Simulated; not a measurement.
CeTe3

Computed with an electronic-structure code (plane waves, PAW, 420 eV cutoff): PBE, scalar-relativistic, no spin polarisation, 6×8×8 k-mesh, Gaussian smearing of 0.05 eV; PAW files: the program's generated set soft_2.

```
Ce Te
1.0
     4.41331    0.00000    0.00000
     0.00000   13.41715    2.21937
     0.00000  -13.41715    2.21937
Ce Te
2 6
Direct
  0.75000 0.09231 0.74945
  0.25000 0.74945 0.09231
  0.25000 0.00204 0.83970
  0.75000 0.83970 0.00204
  0.25000 0.33964 0.50211
  0.75000 0.50211 0.33964
  0.75000 0.21477 0.62698
  0.25000 0.62698 0.21477
```

The chain of runs began from a cell as deposited in COD, expanded in volume. The relaxation changed the space group from Ama2 to Cmcm (read at 0.02 Å), so the results may not describe the measured structure.

Problem. Which orbitals carry the states at the Fermi level, and how many states are there?

Solution. Within 0.1 eV of it: Ce 4f 94 % (shares among the projected shells). The Fermi level sits on a steep edge: the density of states is 6.8, 15.4 and 82.6 states/eV per cell at −0.1, 0 and +0.1 eV.

Density of states (tetrahedra, averaged over 0.5 eV; states/eV per cell of 8 atoms; energy in eV from the Fermi level):

| E (eV) | DOS |
| --- | --- |
| -5.60 | 0.8 |
| -5.10 | 2.2 |
| -4.60 | 2.7 |
| -4.10 | 6.2 |
| -3.60 | 6.8 |
| -3.10 | 5.7 |
| -2.60 | 8.3 |
| -2.10 | 8.7 |
| -1.60 | 10.9 |
| -1.10 | 5.5 |
| -0.60 | 3.0 |
| -0.10 | 22.4 |
| 0.40 | 34.0 |
| 0.90 | 2.9 |
| 1.40 | 2.5 |
| 1.90 | 5.8 |
| 2.40 | 9.8 |
| 2.90 | 8.3 |
| 3.40 | 7.9 |
| 3.90 | 7.2 |

No spin–orbit coupling, a notable omission for heavy elements. Spin polarisation wasn't allowed in this run, so with an open shell this may not be the ground state. The structure is built of weakly bound layers, and this functional has no dispersion term, so their spacing and all that hangs on it (volume, the soft elastic constants, low modes, dielectric constants) are poorly given.

Cost: the PBE single point behind this (8 atoms in its input) needed 2.8 min (wall time) on 4 threads of Intel Xeon Platinum 8375C (Ice Lake), with a peak memory of 3.2 GiB. Command: `dft run input.yaml --threads 4 --pin off --max-ram 8192MiB --backend cpu --events-out ev --progress --plain --runs-dir out`. The host was shared with other jobs. The program was a development build.
